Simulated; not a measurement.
## Polymorphs of SrPd2

Theory: DFT PBE, scalar-relativistic, plane waves, PAW. Settings: cutoff 420 eV, Γ-centred meshes spaced at most about 0.3 Å⁻¹, and about 0.25 Å⁻¹ or finer for metals (2π included), Gaussian smearing. No spin polarisation.

Formation energies are uncorrected and refer to the elements' standard structures at the same level.

These are static total energies at zero pressure. Larger cells and other orderings weren't all tried, so the list isn't exhaustive.

Invented guesses and database cells were relaxed alike, and ends that match in structure were merged. ΔE counts from the first row. Coordination counts all near atoms (those within 1.25 times the shortest distance at each site; a plus sign parts nearer from farther groups). The ends were matched against large subsets of the Crystallography Open Database and the Materials Project, so a missing match doesn't prove that a structure is unreported.

```tsv
#	reached from	type and space group	atoms	Å³/atom	coordination	ΔE (meV/atom)	gap on mesh (eV)	in databases
1	a cell as deposited in COD	cubic Laves (C15), Fd-3m (No. 227)	6	20.8	Sr 16, Pd 6+6	0	0.00	COD
2	random cell	AlB2, P6/mmm (No. 191)	3	24.2	Sr 12, Pd 3	144	0.00	no match
3	marcasite type (Pnnm), changed on relaxing	MoSi2 (C11b), I4/mmm (No. 139)	3	22.2	Sr 10+4, Pd 9	305	0.00	no match
```

The lowest: Space group Fd-3m (No. 227), cubic, a = 7.931 Å. Around Sr lie 12 Pd at 3.29 Å and 4 Sr at 3.43 Å; around Pd lie 6 Pd at 2.80 Å and 6 Sr at 3.29 Å. Its energy over the elements is −0.64 eV/atom. It is a structure that the Crystallography Open Database (COD) lists.

```yaml
crystal:
  lattice:
    - [0.00000, 3.96541, 3.96541]
    - [3.96541, 0.00000, 3.96541]
    - [3.96541, 3.96541, 0.00000]
  atoms:
    - { symbol: Sr, position: [0.25000, 0.25000, 0.25000] }
    - { symbol: Sr, position: [0.00000, 0.00000, 0.00000] }
    - { symbol: Pd, position: [0.62500, 0.12500, 0.62500] }
    - { symbol: Pd, position: [0.62500, 0.62500, 0.12500] }
    - { symbol: Pd, position: [0.12500, 0.62500, 0.62500] }
    - { symbol: Pd, position: [0.62500, 0.62500, 0.62500] }
```

The second: Space group P6/mmm (No. 191), hexagonal, a = 4.458 Å, c = 4.222 Å. Sr has 12 Pd at 3.33 Å and 8 Sr at 4.22–4.46 Å; Pd is surrounded by 3 Pd at 2.57 Å and 6 Sr at 3.33 Å. Counting all near atoms, the first has Sr 16, Pd 6+6 and the second has Sr 12, Pd 3. Cells relaxed within their symmetry can be saddle points.

```yaml
crystal:
  lattice:
    - [4.45808, 0.00000, 0.00000]
    - [-2.22904, 3.86081, 0.00000]
    - [0.00000, 0.00000, 4.22235]
  atoms:
    - { symbol: Sr, position: [0.00000, 0.00000, 0.50000] }
    - { symbol: Pd, position: [0.33333, 0.66667, 0.00000] }
    - { symbol: Pd, position: [0.66667, 0.33333, 0.00000] }
```

Some candidate types were left out of the draw beforehand, so a known form may be missing.
